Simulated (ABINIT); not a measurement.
**PbI2: single point with LDA**

The system is PbI2.

```xyz
3
Lattice="4.4557 0.0000 0.0000 -2.2278 3.8587 0.0000 0.0000 0.0000 6.7806" Properties=species:S:1:pos:R:3 pbc="T T T"
Pb    0.0000    0.0000    0.0000
I     2.2278    1.2862    4.9230
I     0.0000    2.5725    1.8576
```

The cell isn't the ideal one: cell relaxed.

```yaml
Program: ABINIT 10.8.3 (patched build)
Task: single point
Functional: LDA
Potentials_or_basis: HGH LDA
Cutoff: 299 eV
k_mesh: 5 × 5 × 3
Occupations: fermi-dirac, width 0.05 eV
Spin: no spin polarisation
```

```yaml
Band_gap_on_the_k_mesh: 2.18 eV, direct
Valence_electrons_inside_the_program's_atomic_spheres: Pb 1.05; I 2.92
```

Forces on the atoms (eV/Å):
```
Pb   0.000  0.000  0.000
I    0.000  0.000  0.002
I    0.000  0.000 -0.002
```

Levels at points of the mesh, in eV from the valence-band top:
```tsv
k point	band 5	band 6	band 7	band 8	band 9	band 10	band 11	band 12	band 13
(0.00, 0.00, 0.00)	-1.04	-1.04	-1.03	-1.03	-0.76	2.43	3.33	3.33	6.47
```

It took 4.5 s on 1 thread of Arm Neoverse V2 (shared host), peak memory 0.07 GiB.

Caveat: spin-orbit coupling is left out, which as a rule narrows the gap of such compounds by several tenths of an eV; an odd mesh through Γ misses points on the zone boundary, where band edges often lie; HGH potentials are hard and often keep d shells in the core, so these values are rough.
